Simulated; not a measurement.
Relaxation of BaCd

The calculation used an electronic-structure code, DFT PBE, scalar-relativistic, plane waves, PAW. Settings: 420 eV cutoff, 12×12×10 k-mesh, Gaussian smearing of 0.10 eV, no spin polarisation.

What was changed in MgCd: Mg → Ba on all its sites, cell and atoms relaxed.

Input:

```yaml
crystal:
  lattice:
    - [4.6859825422, 0.0, 0.0]
    - [-2.3429912711, 4.0581799232, 0.0]
    - [0.0, 0.0, 4.698397752]
  atoms:
    - { symbol: Ba, position: [0.0, 0.0, 0.5] }
    - { symbol: Cd, position: [0.6666666667, 0.3333333333, 0.0] }
basis:
  ecutwfc: 420
kpoints:
  mp_grid: { grid: [12, 12, 10] }
hamiltonian:
  xc: pbe
scf:
  occupations: { method: gaussian, width: 0.1 }
output:
  forces: true
  stress: true
  eigenvalues: true
relax:
  adjacent_minimum: "off"
  f_tol: 0.01
  max_steps: 60
  cell: { stress_tol: 0.1 }
```

F is the free energy. Steps run on the plane waves of an earlier cell, but the last one, and at times one on the way, on a freshly chosen basis, so a repeated geometry can differ a little in energy.

Steps:

```tsv
step	F − F(1) (eV)	largest force component (eV/Å)	V (Å³/atom)	P (GPa)
1	0.0000	0.000	44.674	-0.03
2	-0.0005	0.000	44.677	-0.02
3	-0.0015	0.000	44.725	0.03
4	-0.0018	0.000	44.773	-0.01
5	-0.0018	0.000	44.773	-0.01
```

Relaxed structure:

```yaml
crystal:
  lattice:
    - [4.74800, 0.00000, 0.00000]
    - [-2.37400, 4.11189, 0.00000]
    - [0.00000, 0.00000, 4.58667]
  atoms:
    - { symbol: Ba, position: [0.00000, 0.00000, 0.50000] }
    - { symbol: Cd, position: [0.66667, 0.33333, 0.00000] }
```

The structure is hexagonal, space group P-6m2 (No. 187). The conventional cell has a = 4.748 Å, b = 4.748 Å, c = 4.587 Å, α = 90.00°, β = 90.00°, γ = 120.00°. Ba (site symmetry -6m2) is surrounded by 6 Cd at 3.57 Å. Around Cd (site symmetry -6m2) lie 6 Ba at 3.57 Å.

The run converged. The run took of the order of 90 core-seconds.